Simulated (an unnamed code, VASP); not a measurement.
# HCl: VASP beside the unnamed code

File INCAR:

```
SYSTEM = HCl
PREC = Accurate
ENCUT = 520
EDIFF = 1E-6
ISMEAR = 0
SIGMA = 0.1
LREAL = .FALSE.
LASPH = .TRUE.
NELM = 100
ALGO = Fast
ISIF = 2
LWAVE = .FALSE.
LCHARG = .FALSE.
GGA = PE
NBANDS = 11
```

KPOINTS

```
Automatic mesh
0
G
  12 12 12
  0 0 0
```

File POSCAR:

```
HCl
1.0
    0.0249386250      2.7911550000      2.7663258750
    2.7595642500      0.0359981250      2.7552663750
    2.7518718750      2.7724031250      0.0436905000
H Cl
1 1
Direct
   -0.0259433790     -0.0288146119      0.0272730594
    0.5259433790      0.5288146119      0.4727269406
```

Input for the unnamed code:

```yaml
crystal:
  lattice:
    - [0.024938625, 2.791155, 2.766325875]
    - [2.75956425, 0.035998125, 2.755266375]
    - [2.751871875, 2.772403125, 0.0436905]
  atoms:
    - { symbol: H, position: [-0.025943379, -0.0288146119, 0.0272730594] }
    - { symbol: Cl, position: [0.525943379, 0.5288146119, 0.4727269406] }
basis:
  ecutwfc: 420
kpoints:
  mp_grid: { grid: [12, 12, 12] }
hamiltonian:
  xc: pbe
scf:
  occupations: { method: gaussian, width: 0.1 }
output:
  forces: true
  stress: true
  eigenvalues: true
```

Change from the starting cell: all atoms moved at random, cell strained at random.

Alike in both runs: task single point; functional PBE; k mesh 12 × 12 × 12; occupations gaussian, width 0.1 eV; no spin polarisation.

|  | VASP | unnamed code |
| --- | --- | --- |
| version | VASP 6.6.1 | unnamed code |
| potentials or method | VASP PAW PBE potentials, release 64 (H, Cl) | scalar-relativistic, plane waves, PAW |
| plane-wave cutoff (eV) | 520 | 420 |
| valence electrons in the cell | 8 | 8 |

|  | VASP | unnamed code | unnamed code less VASP |
| --- | --- | --- | --- |
| gap on the k mesh at the Fermi level (eV) | 0.30 | 0.29 | -0.002 |
| least direct gap on the mesh (eV) | 0.30 | 0.30 | -0.003 |
| pressure (GPa) | -9.0 | -9.0 | +0.02 |
| largest component of the traceless stress (GPa) | 3.46 | 3.45 | -0.018 |
| rms of the force components (eV/Å) | 0.666 | 0.664 | -0.0016 |

Atom by atom the forces differ by 0.002 eV/Å (rms over components). The functional is the same, so the differences come from potentials, cutoffs and numerics.

Caveats: forces of over 1 eV/Å show positions far from the minimum, so gaps and moduli don't describe the material at rest. A k mesh can miss the band edges.

Time and hardware:

- unnamed code: 40 s of wall time on 1 thread (processor not recorded), started by `dft run input.yaml --threads 1 --pin off --max-ram 1331MiB --backend cpu --events-out ev --progress --plain --runs-dir out`.

Each time is that of a single run on a shared host, so it is rough. A time includes anything else that the run computed. The unnamed code was a development build. These times show the scale of the cost.
